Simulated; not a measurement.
# SiO2: rattled cells

This session takes SiO2 and sets out to compute energies and forces of randomly disturbed cells.

Computed with an electronic-structure code (DFT r2SCAN, scalar-relativistic, plane waves, PAW, unless a step's input says otherwise).

**1. The system as given**

It takes space group I-42d (No. 122, tetragonal). Conventional cell: a = 4.748 Å, b = 4.748 Å, c = 7.488 Å, α = 90.00°, β = 90.00°, γ = 90.00°. Si (site symmetry -4) is surrounded by 4 O at 1.62 Å. O (site symmetry 2) has 2 Si at 1.62 Å in its first shell of neighbours.

As a file:

```
Si O
1.0
    -2.37405    2.37405    3.74400
     2.37405   -2.37405    3.74400
     2.37405    2.37405   -3.74400
Si O
2 4
Direct
  0.00000 0.00000 0.00000
  0.75000 0.25000 0.50000
  0.99838 0.62500 0.87338
  0.37500 0.24838 0.37338
  0.75162 0.12500 0.12662
  0.87500 0.00162 0.62662
```

No relaxation comes first: the listed cell is the starting point.

**2. Zero of energy**

Reference values: F = -3560.1117 eV; pressure -1.32 GPa; largest force 0.193 eV/Å; gap on the mesh 6.70 eV. It was computed beforehand with the settings of the runs below.

**3. Next: rattled cells**

All atoms are moved at random with no net shift, in some cells together with a random strain.

**4. Point rms move = 0.116 Å**

File input.yaml:

```yaml
crystal:
  lattice:
    - [-2.1354733069, 2.5447662469, 3.6932202998]
    - [2.5872592941, -2.0062468554, 3.6382231207]
    - [2.1025369369, 1.9733104853, -3.3517480879]
  atoms:
    - { symbol: Si, position: [-0.0044640943, -0.0176252121, -0.0181092366] }
    - { symbol: Si, position: [0.7560579384, 0.2324475678, 0.4916493412] }
    - { symbol: O, position: [1.0274777166, 0.6490045867, 0.924625969] }
    - { symbol: O, position: [0.372215334, 0.2403510085, 0.3806880476] }
    - { symbol: O, position: [0.7477844093, 0.1268108132, 0.1186645044] }
    - { symbol: O, position: [0.8509286961, 0.0190112359, 0.6024813745] }
basis:
  ecutwfc: 500
kpoints:
  mp_grid: { grid: [8, 8, 8] }
hamiltonian:
  xc: r2scan
scf:
  occupations: { method: gaussian, width: 0.05 }
output:
  forces: true
  stress: true
  eigenvalues: true
  write_density: true
  write_potential: true
  elf: true
  volumetric_format: npy
```

The run is started by

```bash
> dft run input.yaml --threads 2 --pin off --max-ram 5120MiB --backend cpu --events-out ev --progress --plain --runs-dir out
```

Log:

```text
Warning: RAYON_NUM_THREADS=2 ignored (pool sized by the plan → 2); use --threads N
Engine: dft, aarch64-unknown-linux-gnu
Pseudopotentials: kind: paw
Pseudopotential: Si, paw, valence charge 4, recommended cutoff 500 eV (meta_gga), Si.paw
Pseudopotential: O, paw, valence charge 6, recommended cutoff 500 eV (meta_gga), O.paw
Functional definition: r2SCAN
  parameter k0 = 0.174
  parameter k1 = 0.065
  parameter a1 = 4.9479
  exchange = r2scan_x(k0 = k0, k1 = k1, a1 = a1)
  correlation = r2scan_c
Crystal: 6 atoms, lattice volume = 76.940 Å³
Basis set: ecut = 500 eV, 1933 PW (Γ), exchange–correlation on 160×144×144 points (64 copies of the dense FFT grid, shifted against one another)
Bands: 22, of which v1, the nominal top of the filled ones, is band 16 counted from 1 (15 counted from 0)
Symmetry: 1 space group operations
Space group: P1 (ITA 1), of the structure as read, at distance tolerance 4.3e-5 Å
k-points: 260 of 512 (time reversal used)
Non-local potential: Si, projectors of the file, l = 0: 2, l = 1: 2, l = 2: 2
Non-local potential: O, projectors of the file, l = 0: 2, l = 1: 2, l = 2: 1
PAW form: soft (Blöchl's): semilocal exchange-correlation on the pseudo side does not see the compensation charge
PAW frozen core: Si, regenerated for the run's functional (the file was generated under x = pbe(κ = 0.804, μ = 0.2195149727645171), c = pbe(β = 0.06672455060314922))
PAW frozen core: O, regenerated for the run's functional (the file was generated under x = pbe(κ = 0.804, μ = 0.2195149727645171), c = pbe(β = 0.06672455060314922))
PAW one-centre angular grid: Si, 302 points (default); XC on 160 Gauss nodes
PAW one-centre angular grid: O, 302 points (default); XC on 160 Gauss nodes
Initial density: superposition of atomic densities (neutral atoms: chi_scale 0, normalization atom), corrected by the library's trained network
Initial wavefunctions: pseudopotential atomic-orbital guess
Functional: x = r2scan, c = r2scan; τ floored in thin density (d = 2e-4 eV/Å³)
SCF iter   1: F=—  HF=-3554.421471 eV  |F-HF|=—  |Δ(HF+E_count)|=         —  Δρ=8.07e-3  dr2=4.95e-2  dr2_τ=8.34e-1  ethr=1.77e-3  ⟨swp⟩=6.8  Hψ=34506  notcnv=0  defer=28
preconditioner: auto → none  [insulator: Δε(μ)=6.093 eV  Ē_g=18.317 eV  σ=0.050 eV  W_gap=1.00  n_scr=14 (ndim 8)  ℏωp=23.9 eV  f_vac=0.177  D(μ)=0.00/eV (n_scr^D=0)  ε∞_Penn≈2.7]
SCF iter   2: F=—  HF=-3554.598707 eV  |F-HF|=—  |Δ(HF+E_count)|=   1.77e-1  Δρ=5.04e-3  dr2=8.09e-3  dr2_τ=1.92e-3  ethr=1.55e-4  ⟨swp⟩=3.0  Hψ=14272  notcnv=0  defer=400
SCF iter   3: F=—  HF=-3554.598527 eV  |F-HF|=—  |Δ(HF+E_count)|=   1.80e-4  Δρ=2.03e-3  dr2=1.74e-3  dr2_τ=2.43e-4  ethr=2.53e-5  ⟨swp⟩=2.8  Hψ=10164  notcnv=0  defer=400
SCF iter   4: F=—  HF=-3554.598489 eV  |F-HF|=—  |Δ(HF+E_count)|=   3.75e-5  Δρ=6.58e-4  dr2=2.46e-4  dr2_τ=5.07e-5  ethr=5.44e-6  ⟨swp⟩=2.0  Hψ=8909  notcnv=0  defer=400
SCF iter   5: F=—  HF=-3554.598430 eV  |F-HF|=—  |Δ(HF+E_count)|=   5.89e-5  Δρ=1.41e-4  dr2=7.97e-6  dr2_τ=1.45e-6  ethr=7.69e-7  ⟨swp⟩=2.0  Hψ=8406  notcnv=0  defer=400
SCF iter   6: F=—  HF=-3554.598429 eV  |F-HF|=—  |Δ(HF+E_count)|=   8.13e-7  Δρ=5.42e-5  dr2=1.43e-6  dr2_τ=2.22e-7  ethr=2.49e-8  ⟨swp⟩=2.0  Hψ=9246  notcnv=0  defer=400
SCF iter   7: F=—  HF=-3554.598430 eV  |F-HF|=—  |Δ(HF+E_count)|=   2.37e-7  Δρ=1.52e-5  dr2=1.12e-7  dr2_τ=1.67e-8  ethr=4.47e-9  ⟨swp⟩=2.0  Hψ=8161  notcnv=0  defer=400
SCF iter   8: F=-3554.598430 eV  HF=-3554.598430 eV  |F-HF|=2.39e-9  |Δ(HF+E_count)|=   5.18e-8  Δρ=4.75e-6  dr2=6.86e-9  dr2_τ=1.37e-9  ethr=3.13e-10  ⟨swp⟩=14.7  Hψ=42471  notcnv=0
SCF 1 converged in 8 iterations: F = -3554.598430 eV  dr2 = 6.86e-9
SCF converged after 8 iterations
Free energy (F): -3554.598430 eV
Harris-Foulkes:  -3554.598430 eV  (|F-HF|=2.39e-9)
Internal energy: -3554.598430 eV  (E = F + TS)
E sigma→0 (E₀):  -3554.598430 eV
Fermi energy:    5.068802 eV
--- Per-component energies (eV) ---
  E_band       = -177.973887
  E_kinetic    = 825.346713
  E_local      = -2186.750207  (includes V_loc(G=0)·N_el)
  E_nonlocal   = 245.231634
  E_hartree    = 801.100262
  E_xc         = -404.043500
  E_vxc        = -534.804663  (∫ρ·V_xc dr)
  E_paw        = -1687.050538  (= ΣΔE_a)
  E_vpaw       = -162.671065  (= ΣTr[D̂ρ^β])
  E_aug_tail   = 0.004363  (compensation charges beyond the density's cutoff)
  E_vtau       = 33.468063  (kinetic-family band-sum trace: ∫τ·v_τ [+ j·A + Jᵃ·Aᵃ] dr)
  E_ewald      = -1148.156527
  E_core_change = -0.280630  (= ΣΔE_core)
  E_smearing   = -0.000000  (= −TS)
  E_closure    = -0.000000  (closes the sum)
  Σ components = -3554.598430   (vs F -3554.598430, Δ=0.00e0)
--- Forces (eV/Å), atoms counted from 1 ---
  atom   1  Si     3.20253984     4.92009562     0.98769510
  atom   2  Si    18.41696962   -15.86619336    10.26956364
  atom   3  O     -4.86897623    -0.50695686    -3.73550111
  atom   4  O     -0.88008052    -1.11353261     0.01983793
  atom   5  O     -5.04580472    -3.86382357     5.73751469
  atom   6  O    -10.82464719    16.43042985   -13.27913087
  max |Σ_I F_I| component: 2.06e-5 eV/Å
--- Stress (GPa, compression-positive) ---
       26.235304     -18.491420      -6.529699
      -18.491409      43.344446     -60.209243
       -6.529707     -60.209249      39.426141
  P = ⅓ Tr σ = 36.3353 GPa (363.353 kbar)
--- Band table (eV; the first three rows and the last of 260) ---
  k-point 0: bands = ["-20.3104", "-17.7040", "-16.2716", "-15.3266", "-7.8690", "-4.4470", "-4.2717", "-3.8965", "-1.8559", "-1.1643", "-0.4680", "0.2317", "0.5460", "0.9161", "1.6196", "1.9468", "8.0836", "11.2133", "13.0973", "13.3912", "14.5396", "14.9806"]
  k-point 1: bands = ["-20.2542", "-17.7786", "-16.2842", "-15.3572", "-7.7191", "-4.5617", "-4.1781", "-3.7646", "-1.8982", "-1.1924", "-0.5706", "0.0963", "0.5067", "0.9307", "1.6058", "1.9259", "8.4851", "11.4931", "12.9920", "13.3900", "14.2237", "14.7923"]
  k-point 2: bands = ["-20.1034", "-17.9747", "-16.3120", "-15.4296", "-7.3076", "-4.8561", "-3.9392", "-3.4432", "-2.0367", "-1.2705", "-0.8302", "-0.2900", "0.5241", "0.9584", "1.6122", "1.8559", "9.5068", "12.1112", "12.8741", "13.3887", "13.7223", "14.4019"]
  k-point 259: bands = ["-19.8589", "-18.3491", "-16.2702", "-15.5163", "-6.4304", "-5.2993", "-3.5021", "-2.8572", "-2.1004", "-1.7207", "-1.0374", "-0.9930", "0.2244", "0.8876", "1.3179", "1.9616", "10.8974", "11.5485", "11.8613", "12.1486", "14.6490", "15.5058"]
```

Run time: 70 s. Hardware: 2 threads of Arm Neoverse V1, shared host; peak memory 0.81 GiB.

Density in a lattice plane of the grid's cell (edges 4.97 and 4.42 Å, at 0.232 of the third edge), which holds Si and O.

Values in e/Å³, 10 rows by 12 columns:
```
0.28 0.15 0.06 0.02 0.01 0.02 0.06 0.11 0.13 0.11 0.16 0.27
0.40 0.14 0.04 0.01 0.01 0.02 0.04 0.05 0.07 0.15 0.41 0.61
0.32 0.09 0.03 0.02 0.03 0.07 0.11 0.13 0.16 0.37 0.74 0.73
0.17 0.06 0.03 0.06 0.19 0.50 0.63 0.44 0.33 0.30 0.36 0.35
0.16 0.07 0.08 0.32 1.56 3.44 2.24 0.87 0.30 0.08 0.16 0.30
0.24 0.12 0.27 1.55 5.86 6.38 2.44 0.71 0.21 0.37 0.83 0.61
0.29 0.20 0.66 2.95 5.66 3.20 0.83 0.36 0.63 1.78 2.17 0.96
0.24 0.26 0.68 1.43 1.33 0.53 0.22 0.37 1.48 3.62 2.65 0.75
0.16 0.21 0.31 0.32 0.20 0.10 0.12 0.48 1.71 2.37 1.02 0.31
0.16 0.15 0.10 0.06 0.04 0.03 0.10 0.33 0.62 0.47 0.22 0.15
```
Columns run along the first of these edges and rows up along the second, over one cell in 12 and 10 even steps from the bottom left corner. Atoms in the plane (fractional): Si at (0.76, 0.49), O at (0.37, 0.38).

ELF in the same plane.

Values, 10 rows by 12 columns:
```
0.42 0.19 0.04 0.01 0.01 0.03 0.18 0.34 0.28 0.08 0.15 0.42
0.57 0.26 0.05 0.01 0.00 0.01 0.02 0.02 0.03 0.18 0.59 0.69
0.45 0.14 0.02 0.01 0.09 0.26 0.31 0.19 0.11 0.41 0.66 0.65
0.15 0.05 0.02 0.17 0.61 0.77 0.75 0.55 0.20 0.16 0.21 0.23
0.23 0.06 0.09 0.60 0.83 0.80 0.81 0.75 0.19 0.30 0.08 0.22
0.43 0.08 0.37 0.79 0.56 0.44 0.83 0.68 0.09 0.26 0.68 0.71
0.40 0.13 0.67 0.78 0.57 0.76 0.74 0.24 0.50 0.84 0.83 0.74
0.24 0.27 0.73 0.81 0.79 0.64 0.22 0.39 0.81 0.78 0.78 0.73
0.10 0.22 0.46 0.55 0.45 0.14 0.14 0.67 0.83 0.83 0.79 0.45
0.14 0.09 0.07 0.08 0.04 0.03 0.33 0.72 0.81 0.71 0.28 0.09
```
Columns run along the first of these edges and rows up along the second, over one cell in 12 and 10 even steps from the bottom left corner. Atoms in the plane (fractional): Si at (0.76, 0.49), O at (0.37, 0.38).

Both are smooth fields of the valence electrons: close to the nuclei they are not physical.

Outside the cores ELF peaks at 0.87 on the O–Si line, 0.7 Å from O; 0.87 beside O, off the lines to its neighbours, 0.6 Å from O; 0.86 in the shell around O, 0.6 Å from O.

**5. rms move = 0.036 Å**

File input.yaml:

```yaml
crystal:
  lattice:
    - [-2.2282177694, 2.2503706139, 3.4814726538]
    - [2.1601307115, -2.3539503351, 3.5039783583]
    - [2.1732913352, 2.299023901, -3.5471519907]
  atoms:
    - { symbol: Si, position: [-0.0005299479, -0.0014463783, 0.0010547103] }
    - { symbol: Si, position: [0.7552912807, 0.2550302215, 0.5017929702] }
    - { symbol: O, position: [1.0013737932, 0.6171318017, 0.8636971629] }
    - { symbol: O, position: [0.3718828729, 0.2484391548, 0.368195978] }
    - { symbol: O, position: [0.7436633814, 0.1244878652, 0.1299823882] }
    - { symbol: O, position: [0.8783186198, 0.006357335, 0.6352767904] }
basis:
  ecutwfc: 500
kpoints:
  mp_grid: { grid: [8, 8, 8] }
hamiltonian:
  xc: r2scan
scf:
  occupations: { method: gaussian, width: 0.05 }
output:
  forces: true
  stress: true
  eigenvalues: true
```

The run is started by

```bash
> dft run input.yaml --threads 2 --pin off --max-ram 5120MiB --backend cpu --events-out ev --progress --plain --runs-dir out
```

Log:

```text
[... 36 lines left out ...]
SCF 1 converged in 7 iterations: F = -3557.420782 eV  dr2 = 7.58e-9
SCF converged after 7 iterations
Free energy (F): -3557.420782 eV
Harris-Foulkes:  -3557.420782 eV  (|F-HF|=2.84e-9)
Internal energy: -3557.420782 eV  (E = F + TS)
E sigma→0 (E₀):  -3557.420782 eV
Fermi energy:    6.461040 eV
--- Per-component energies (eV) ---
  E_band       = -153.266078
  E_kinetic    = 839.153368
  E_local      = -2117.501362  (includes V_loc(G=0)·N_el)
  E_nonlocal   = 247.044488
  E_hartree    = 774.854851
  E_xc         = -408.029517
  E_vxc        = -539.850103  (∫ρ·V_xc dr)
  E_paw        = -1689.150509  (= ΣΔE_a)
  E_vpaw       = -165.202559  (= ΣTr[D̂ρ^β])
  E_aug_tail   = 0.004448  (compensation charges beyond the density's cutoff)
  E_vtau       = 33.376730  (kinetic-family band-sum trace: ∫τ·v_τ [+ j·A + Jᵃ·Aᵃ] dr)
  E_ewald      = -1203.515919
  E_core_change = -0.280630  (= ΣΔE_core)
  E_smearing   = -0.000000  (= −TS)
  E_closure    = 0.000000  (closes the sum)
  Σ components = -3557.420782   (vs F -3557.420782, Δ=0.00e0)
--- Forces (eV/Å), atoms counted from 1 ---
  atom   1  Si     0.30790421    -2.48149563    -0.52025385
  atom   2  Si    -2.32638625    -0.15461061    -8.32741251
  atom   3  O      5.23733208     5.26129522     3.91343659
  atom   4  O      3.62931176     2.64799858     1.64646516
  atom   5  O     -4.56800862    -3.82013912     2.76511598
  atom   6  O     -2.28016770    -1.45303683     0.52264774
  max |Σ_I F_I| component: 1.45e-5 eV/Å
--- Stress (GPa, compression-positive) ---
       64.837854      16.624594       8.444085
       16.624594      44.591333       7.405146
        8.444068       7.405151      54.131065
  P = ⅓ Tr σ = 54.5201 GPa (545.201 kbar)
--- Band table (eV; the first three rows and the last of 260) ---
  k-point 0: bands = ["-18.8577", "-16.3456", "-16.0041", "-15.6108", "-6.8657", "-3.6045", "-3.3334", "-3.2053", "-0.7203", "-0.3339", "0.7020", "0.8232", "0.9509", "1.4722", "2.3055", "2.6657", "10.2564", "12.6595", "15.6340", "16.4272", "16.9775"]
  k-point 1: bands = ["-18.7707", "-16.4429", "-16.0093", "-15.6661", "-6.7204", "-3.7618", "-3.2656", "-3.0148", "-0.8036", "-0.2266", "0.5660", "0.7349", "0.8605", "1.5431", "2.2841", "2.6164", "10.6463", "12.9505", "15.6165", "16.0388", "16.4628"]
  k-point 2: bands = ["-18.5197", "-16.7225", "-16.0335", "-15.7801", "-6.3207", "-4.0894", "-3.0302", "-2.6920", "-0.9883", "-0.0427", "0.1019", "0.5742", "0.8170", "1.6699", "2.2428", "2.5171", "11.6234", "13.6495", "15.0585", "15.7686", "16.1134"]
  k-point 259: bands = ["-18.0357", "-17.2117", "-16.3613", "-15.6924", "-4.8929", "-4.5082", "-2.9046", "-2.3088", "-0.9678", "-0.4698", "-0.2415", "0.3583", "0.4552", "1.0303", "2.0160", "2.5830", "13.1872", "13.3141", "14.0536", "14.5795", "17.5639"]
```

Wall time 45 s (2 threads of Arm Neoverse V1, shared host); peak memory 0.76 GiB.

**6. At rms move = 0.410 Å**

File input.yaml:

```yaml
crystal:
  lattice:
    - [-2.37405, 2.37405, 3.744]
    - [2.37405, -2.37405, 3.744]
    - [2.37405, 2.37405, -3.744]
  atoms:
    - { symbol: Si, position: [0.030284631, 0.0004682626, -0.0735460215] }
    - { symbol: Si, position: [0.7787634745, 0.2732528349, 0.5947546803] }
    - { symbol: O, position: [0.9554051261, 0.6689596109, 0.8829723134] }
    - { symbol: O, position: [0.393118379, 0.3034706694, 0.4599571969] }
    - { symbol: O, position: [0.7408053294, 0.1535726298, 0.1561312552] }
    - { symbol: O, position: [0.85162306, -0.1497240076, 0.4797305757] }
basis:
  ecutwfc: 500
kpoints:
  mp_grid: { grid: [8, 8, 8] }
hamiltonian:
  xc: r2scan
scf:
  occupations: { method: gaussian, width: 0.05 }
output:
  forces: true
  stress: true
  eigenvalues: true
```

The run is started by

```bash
> dft run input.yaml --threads 2 --pin off --max-ram 5120MiB --backend cpu --events-out ev --progress --plain --runs-dir out
```

Log:

```text
Warning: RAYON_NUM_THREADS=2 ignored (pool sized by the plan → 2); use --threads N
[... 10 set-up lines as earlier in the session ...]
Crystal: 6 atoms, lattice volume = 84.406 Å³
Basis set: ecut = 500 eV, 2141 PW (Γ), exchange–correlation on 160×160×160 points (64 copies of the dense FFT grid, shifted against one another)
Bands: 22, of which v1, the nominal top of the filled ones, is band 16 counted from 1 (15 counted from 0)
[... 1 set-up line as earlier in the session ...]
Space group: P1 (ITA 1), of the structure as read, at distance tolerance 4.4e-5 Å
k-points: 260 of 512 (time reversal used)
[... 10 set-up lines as earlier in the session ...]
SCF iter   1: F=—  HF=-3552.224375 eV  |F-HF|=—  |Δ(HF+E_count)|=         —  Δρ=1.67e-2  dr2=2.93e-1  dr2_τ=3.62e-1  ethr=1.77e-3  ⟨swp⟩=7.0  Hψ=35942  notcnv=0  defer=33
preconditioner: auto → none  [insulator: Δε(μ)=0.664 eV  Ē_g=14.581 eV  σ=0.050 eV  W_gap=1.00  n_scr=14 (ndim 8)  ℏωp=22.9 eV  f_vac=0.126  D(μ)=0.00/eV (n_scr^D=0)  ε∞_Penn≈3.5]
SCF iter   2: F=—  HF=-3552.393021 eV  |F-HF|=—  |Δ(HF+E_count)|=   1.69e-1  Δρ=2.84e-2  dr2=7.22e-1  dr2_τ=6.67e-2  ethr=9.15e-4  ⟨swp⟩=3.0  Hψ=13203  notcnv=0  defer=464  recentre
SCF iter   3: F=—  HF=-3552.310857 eV  |F-HF|=—  |Δ(HF+E_count)|=   8.22e-2  Δρ=8.93e-3  dr2=6.66e-2  dr2_τ=2.56e-3  ethr=9.15e-4  ⟨swp⟩=3.5  Hψ=11259  notcnv=0  defer=460
SCF iter   4: F=—  HF=-3552.299000 eV  |F-HF|=—  |Δ(HF+E_count)|=   1.19e-2  Δρ=2.81e-3  dr2=2.57e-3  dr2_τ=5.59e-4  ethr=2.08e-4  ⟨swp⟩=2.6  Hψ=8654  notcnv=0  defer=213
automatic band count: iteration 4 solves 21 bands in place of 22: the levels show a gap, and the empty bands left out lie too high to hold charge; the band table lists the bands solved (type scf.n_extra_bands for more)
SCF iter   5: F=—  HF=-3552.299022 eV  |F-HF|=—  |Δ(HF+E_count)|=   2.20e-5  Δρ=9.38e-4  dr2=5.39e-4  dr2_τ=1.01e-4  ethr=8.04e-6  ⟨swp⟩=2.6  Hψ=10889  notcnv=0  defer=213
SCF iter   6: F=—  HF=-3552.298978 eV  |F-HF|=—  |Δ(HF+E_count)|=   4.40e-5  Δρ=3.77e-4  dr2=5.90e-5  dr2_τ=6.96e-6  ethr=1.68e-6  ⟨swp⟩=2.3  Hψ=9228  notcnv=0  defer=213
SCF iter   7: F=—  HF=-3552.298993 eV  |F-HF|=—  |Δ(HF+E_count)|=   1.53e-5  Δρ=1.75e-4  dr2=2.04e-5  dr2_τ=2.52e-6  ethr=1.84e-7  ⟨swp⟩=2.2  Hψ=8456  notcnv=0  defer=213
SCF iter   8: F=—  HF=-3552.298992 eV  |F-HF|=—  |Δ(HF+E_count)|=   9.73e-7  Δρ=6.21e-5  dr2=3.23e-6  dr2_τ=1.82e-7  ethr=6.37e-8  ⟨swp⟩=2.8  Hψ=8979  notcnv=0  defer=213
SCF iter   9: F=—  HF=-3552.298992 eV  |F-HF|=—  |Δ(HF+E_count)|=   7.38e-8  Δρ=1.62e-5  dr2=2.15e-7  dr2_τ=1.45e-8  ethr=1.01e-8  ⟨swp⟩=2.8  Hψ=8260  notcnv=0  defer=213
SCF iter  10: F=-3552.298992 eV  HF=-3552.298992 eV  |F-HF|=3.81e-9  |Δ(HF+E_count)|=  8.51e-10  Δρ=3.69e-6  dr2=5.36e-9  dr2_τ=5.38e-10  ethr=3.13e-10  ⟨swp⟩=11.1  Hψ=24042  notcnv=0
SCF 1 converged in 10 iterations: F = -3552.298992 eV  dr2 = 5.36e-9
SCF converged after 10 iterations
Free energy (F): -3552.298992 eV
Harris-Foulkes:  -3552.298992 eV  (|F-HF|=3.81e-9)
Internal energy: -3552.298992 eV  (E = F + TS)
E sigma→0 (E₀):  -3552.298992 eV
Fermi energy:    2.963262 eV
--- Per-component energies (eV) ---
  E_band       = -167.531221
  E_kinetic    = 787.245391
  E_local      = -1969.584397  (includes V_loc(G=0)·N_el)
  E_nonlocal   = 232.963606
  E_hartree    = 711.272707
  E_xc         = -394.047874
  E_vxc        = -521.980417  (∫ρ·V_xc dr)
  E_paw        = -1678.119728  (= ΣΔE_a)
  E_vpaw       = -152.099883  (= ΣTr[D̂ρ^β])
  E_aug_tail   = 0.004024  (compensation charges beyond the density's cutoff)
  E_vtau       = 33.373997  (kinetic-family band-sum trace: ∫τ·v_τ [+ j·A + Jᵃ·Aᵃ] dr)
  E_ewald      = -1241.752092
  E_core_change = -0.280630  (= ΣΔE_core)
  E_smearing   = -0.000000  (= −TS)
  E_closure    = -0.000000  (closes the sum)
  Σ components = -3552.298992   (vs F -3552.298992, Δ=0.00e0)
--- Forces (eV/Å), atoms counted from 1 ---
  atom   1  Si     4.62094234     5.72955094    -5.65233839
  atom   2  Si    -3.40666402    -5.71883702     3.98853966
  atom   3  O     -0.99409563     2.78239811    -0.63026204
  atom   4  O     -3.60585584    -1.54139755    -0.59296953
  atom   5  O      0.07992406     0.41862295     0.43543158
  atom   6  O      3.30574679    -1.67034345     2.45160692
  max |Σ_I F_I| component: 8.20e-6 eV/Å
--- Stress (GPa, compression-positive) ---
      -26.110982      -3.789686       7.688279
       -3.789701      -3.824271      -4.536125
        7.688268      -4.536119     -11.621511
  P = ⅓ Tr σ = -13.8523 GPa (-138.523 kbar)
--- Band table (eV; the first three rows and the last of 260) ---
  k-point 0: bands = ["-19.0523", "-17.6068", "-16.5096", "-14.1175", "-6.9145", "-4.1710", "-3.5046", "-3.1364", "-2.4772", "-1.3014", "-0.7525", "-0.5151", "0.8602", "0.9464", "2.0258", "2.6568", "3.1250", "7.9656", "9.4328", "10.0779", "11.2244"]
  k-point 1: bands = ["-19.0173", "-17.6083", "-16.5553", "-14.1408", "-6.8263", "-4.3227", "-3.4722", "-3.1694", "-2.2895", "-1.3247", "-0.7588", "-0.5075", "0.6267", "1.0003", "2.0469", "2.6742", "3.3458", "8.0805", "9.3149", "10.1733", "11.1395"]
  k-point 2: bands = ["-18.9311", "-17.6023", "-16.6763", "-14.1965", "-6.6112", "-4.6408", "-3.4117", "-3.0918", "-2.1962", "-1.2331", "-0.6628", "-0.5133", "0.2682", "0.9366", "2.1367", "2.6867", "3.8343", "8.2537", "9.0902", "10.1211", "11.0974"]
  k-point 259: bands = ["-18.7126", "-17.8184", "-16.7640", "-14.2370", "-6.1995", "-4.3610", "-3.9009", "-2.8081", "-1.6866", "-1.1707", "-0.7290", "-0.5978", "-0.0211", "0.4020", "1.8673", "2.7701", "3.6939", "7.7001", "8.2174", "10.0326", "12.2551"]
```

Run time: 66 s. Hardware: 2 threads of Arm Neoverse V1, shared host; peak memory 0.89 GiB.

(Part 1 of 2 ends here.)
